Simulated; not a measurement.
Equilibrium volume of NbRh by functional

```
Nb Rh
1.0
     2.84200    0.00000    0.00000
     0.00000    2.84200    0.00000
     0.00000    0.00000    3.80900
Nb Rh
1 1
Direct
  0.00000 0.00000 0.00000
  0.50000 0.50000 0.50000
```

The geometry is COD entry 2310202, unchecked; take it as a test cell.

All-electron LAPW, scalar-relativistic.

The runs use a Γ-centred 14×14×11 k mesh, Fermi–Dirac smearing of 0.05 eV, basis error target 1 meV/atom, no spin polarisation.

With PBE, a Birch–Murnaghan fit over five volumes gives V0 = 15.88 Å³/atom, B0 = 221.3 GPa and B0′ = 4.38. At the listed cell (15.38 Å³/atom) the functionals give these pressures:

```json
{"functional": "PBE", "P (GPa)": "7.60"}
{"functional": "LDA", "P (GPa)": "-5.64"}
{"functional": "PBEsol", "P (GPa)": "-0.69"}
{"functional": "r²SCAN", "P (GPa)": "4.06"}
```

(1) Taking the stiffness at this cell, B = B0 + B0′P = 254.5 GPa, to hold for all functionals, estimate each one's zero-pressure volume for this shape.

(2) A second LDA run at V/V(cell) = 0.96 gives 4.76 GPa. Use both LDA points to improve its estimate.

(3) A second PBEsol run at V/V(cell) = 1.04 gives -9.34 GPa. Use both PBEsol points to improve its estimate.

(4) A second r²SCAN run at V/V(cell) = 1.04 gives -5.07 GPa. Use both r²SCAN points to improve its estimate.

Results:

(1) Murnaghan's form from the cell, V0 = V (1 − B0′P/B)^(−1/B0′), gives LDA 15.06, PBEsol 15.34, r²SCAN 15.64 Å³/atom, against 15.88 for PBE; in length, LDA -1.8 %, PBEsol -1.2 %, r²SCAN -0.5 % from PBE. Each functional's own stiffness differs, by 20 to 30 % at times, and the shifts of volume are uncertain by as much.

(2) The mean modulus over that step is −ΔP/Δln V = 255 GPa. A Murnaghan curve with the same B0′ through both points has B0 = 258 GPa and V0 = 15.03 Å³/atom, which confirms the first estimate of 15.06.

(3) The mean modulus over that step is −ΔP/Δln V = 220 GPa. A Murnaghan curve with the same B0′ through both points has B0 = 243 GPa and V0 = 15.34 Å³/atom, which confirms the first estimate of 15.34.

(4) The mean modulus over that step is −ΔP/Δln V = 233 GPa. A Murnaghan curve with the same B0′ through both points has B0 = 236 GPa and V0 = 15.64 Å³/atom, which confirms the first estimate of 15.64.

Timing: 11 timed runs behind this (inputs of 2 atoms) needed 67 to 87 s of wall time each (median 75 s), on one thread of Arm Neoverse V1. Launch command: `dft run input.yaml --threads 1 --pin off --max-ram 2048MiB --backend cpu --events-out ev --progress --plain --runs-dir out`. The hosts were shared with other jobs. The program was a development build.
